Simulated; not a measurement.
**CaO and MgO in the zinc blende type**

Theory: DFT PBE, scalar-relativistic, plane waves, PAW. Settings: cutoff 420 eV, Γ-centred meshes spaced at most about 0.3 Å⁻¹ (2π included), Gaussian smearing. No spin polarisation.

Energies over the elements count from the elements' standard structures at the same level (O₂ as a molecule), with no fitted energy shifts.

CaO in the zinc blende type (F-43m (No. 216); invented) has a = 5.243 Å, 18.02 Å³/atom, shortest distance 2.27 Å (Ca–O), formation energy -2.766 eV/atom, a gap of 3.27 eV on its mesh:

```
Ca O
1.0
     0.00000    2.62171    2.62171
     2.62171    0.00000    2.62171
     2.62171    2.62171    0.00000
Ca O
1 1
Direct
  0.00000 0.00000 0.00000
  0.75000 0.75000 0.75000
```

Task: Predict cell, gap and energy of MgO in the same type.

Result: MgO (invented) has a = 4.612 Å, 12.27 Å³/atom, shortest distance 2.00 Å (Mg–O), formation energy -2.584 eV/atom, a gap of 3.48 eV on its mesh. The volume per atom changes by -31.9 % and the formation energy by +0.182 eV/atom (from unrounded values). The gap widens by 0.21 eV. The covalent radius goes from 1.76 Å (Ca) to 1.41 Å (Mg), a change of -0.35 Å, and the nearest contact of that site goes from 2.27 Å (Ca–O) to 2.00 Å (Mg–O); the electronegativity goes from 1.00 to 1.31. The lowest form of CaO computed here is another, rock salt type, Fm-3m (COD), 180 meV/atom lower. The lowest form of MgO computed here is another, rock salt type, Fm-3m (Materials Project, matches COD), 101 meV/atom lower.

```xyz
2
Lattice="0.0000 2.3062 2.3062 2.3062 0.0000 2.3062 2.3062 2.3062 0.0000" Properties=species:S:1:pos:R:3 pbc="T T T"
Mg    2.3062    2.3062    2.3062
O     3.4592    3.4592    3.4592
```

Kohn–Sham gaps at this level usually fall short of measured ones. A cell with a lower form of its own composition isn't stable at this level. Some types were kept out of the candidates beforehand, so the set may lack a known form.
